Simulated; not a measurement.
**Cu₃Pd under strains and displacements**

Level of theory: DFT PBE, scalar-relativistic, plane waves, PAW.

Settings: cutoff 420 eV, Γ-centred mesh 10×10×10 on the computed 4-atom cell, Gaussian smearing of 0.10 eV; no spin polarisation.

Reference cell:

```yaml
crystal:
  lattice:
    - [3.69700, 0.00000, 0.00000]
    - [0.00000, 3.69700, 0.00000]
    - [0.00000, 0.00000, 3.65900]
  atoms:
    - { symbol: Cu, position: [0.00000, 0.50000, 0.50000] }
    - { symbol: Cu, position: [0.50000, 0.00000, 0.50000] }
    - { symbol: Cu, position: [0.50000, 0.50000, 0.00000] }
    - { symbol: Pd, position: [0.00000, 0.00000, 0.00000] }
```

Each variant moves atoms of this cell by the vectors given, if any (Å), and then applies a symmetric strain (tensor components, Cartesian axes). The reference cell isn't relaxed at this level. Energies are per atom at zero smearing, counted from the lowest variant. Pressure is positive in compression.

1. no strain; moves: Pd4 (0.000, 0.375, 0.000)
2. no strain; moves: Pd4 (0.136, -0.060, -0.020)
3. strain (xx yy zz yz xz xy, %) 4.02 -4.51 4.96 0.00 -2.14 0.00

```csv
variant,ΔE (meV/atom),P (GPa),largest force (eV/Å),gap on mesh (eV),space group
1,186.7,13.07,4.30,0,Pmm2
2,22.8,5.92,1.62,0,P1
3,?,?,?,?,?
```

**Question.** Give the withheld rows.

**Answer.**
```tsv
variant	ΔE (meV/atom)	P (GPa)	largest force (eV/Å)	gap on mesh (eV)	space group
3	0.0	-1.44	0.00	0	P2/m
```

Run times: 3 timed runs behind this (PBE single point; inputs of 4 atoms) needed 43 to 98 s of wall time each, on one thread (processor not recorded). The program was a development build.
